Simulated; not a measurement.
ZnCo (P-6m2); spin–orbit coupling, moments along [001].

```
Zn Co
1.0
     2.60722    0.00000    0.00000
    -1.30361    2.25792    0.00000
     0.00000    0.00000    4.17168
Zn Co
1 1
Direct
  0.66667 0.33333 0.00000
  0.00000 0.00000 0.50000
```

The source of the geometry is a structure from the Materials Project; atoms and cell stay fixed.

Settings: PBE, 13×13×7 k mesh, Fermi–Dirac smearing of 0.1 eV. PAW means the program on its default frozen-core files. Site moments are integrated in spheres about the atoms. Start moments (μB): Co2 1.4.

The self-consistent cycle went as follows.

| iteration | Harris–Foulkes energy less the last (meV) | density residual (eV) | ∫|m| (μB) |
| --- | --- | --- | --- |
| 1 | -1582.290 | 1.3e+01 | 0.8673 |
| 2 | -539.368 | 1.4e+00 | 1.1823 |
| 3 | -44.838 | 1.5e-01 | 1.2634 |
| 4 | 31.322 | 2.4e-02 | 1.3377 |
| 5 | 27.908 | 1.2e-02 | 1.3776 |
| 6 | 18.541 | 2.0e-03 | 1.3999 |
| 7 | 12.596 | 1.5e-03 | 1.4208 |
| 8 | 7.502 | 1.7e-03 | 1.4284 |
| 9 | -0.714 | 3.4e-02 | 1.4744 |
| 10 | 4.857 | 1.2e-04 | 1.4491 |
| 11 | 0.382 | 1.7e-04 | 1.5070 |
| 12 | 0.008 | 4.2e-05 | 1.5397 |
| 13 | 0.002 | 1.1e-05 | 1.5382 |
| 14 | -0.002 | 5.8e-07 | 1.5369 |
| 15 | 0.000 | 3.2e-07 | 1.5370 |
| 16 | 0.000 | 2.2e-08 | 1.5371 |
| 17 | 0.000 | 3.2e-10 | 1.5371 |

Site moments (μB): Zn1 (0.00, 0.00, -0.03); Co2 (0.00, 0.00, 1.42). Cell moment 1.32 μB.

The runs typed with the search for lower states off end where their start leads. These are results for the start and cell typed. The real compound can order otherwise, in a larger cell, or not at all, since semilocal functionals at zero temperature often overstate magnetism.

Timing: the run behind this (2 atoms in its input) needed 32 s of wall time on 2 threads of Arm Neoverse V1, with a peak memory of 0.58 GiB. Launch command: `dft run input.yaml --threads 2 --pin off --max-ram 4096MiB --backend cpu --events-out ev --progress --plain --runs-dir out`. The host was shared, and the program was a development build.
